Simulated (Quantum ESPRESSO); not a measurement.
BaO:

```
Ba O
1.0
     3.81863    0.00000    0.00000
    -1.90932    3.30703    0.00000
     0.00000    0.00000    6.65420
Ba O
2 2
Direct
  0.66667 0.33333 0.75000
  0.33333 0.66667 0.25000
  0.00000 0.00000 0.00000
  0.00000 0.00000 0.50000
```

The cell comes from a database or a generator and needn't be the stable form of this composition.

Base run:

| Item | Value |
| --- | --- |
| Program | Quantum ESPRESSO 7.5 |
| Functional | PBEsol |
| Potentials or basis | GBRV 1.5 PBEsol |
| Cutoff | 612 eV |
| Density cutoff | 4898 eV |
| k mesh | 8 × 8 × 4 |
| Occupations | fermi-dirac, width 0.05 eV |
| Spin | no spin polarisation |

Its results: band gap on the k mesh 2.41 eV, indirect (least direct gap 2.46 eV); pressure -2.9 GPa.

**Question.** The run is repeated on the same cell with these changes: functional from PBEsol to LDA; potentials or basis from GBRV 1.5 PBEsol to GBRV 1.5 LDA. What comes out?

**Answer.** Band gap on the k mesh 2.37 eV, indirect (least direct gap 2.42 eV); pressure -5.2 GPa.

Caveats: spin-orbit coupling is left out, which moves the levels of the heavy elements.

Wall times with 4 atoms in the input: LDA band structure, 38 s; PBEsol band structure, 38 s. They ran on 2 MPI ranks of Intel Xeon 6975P-C (Granite Rapids). The times give a sense of scale, and aren't a controlled comparison. The hosts were shared with other jobs, which can slow a run.
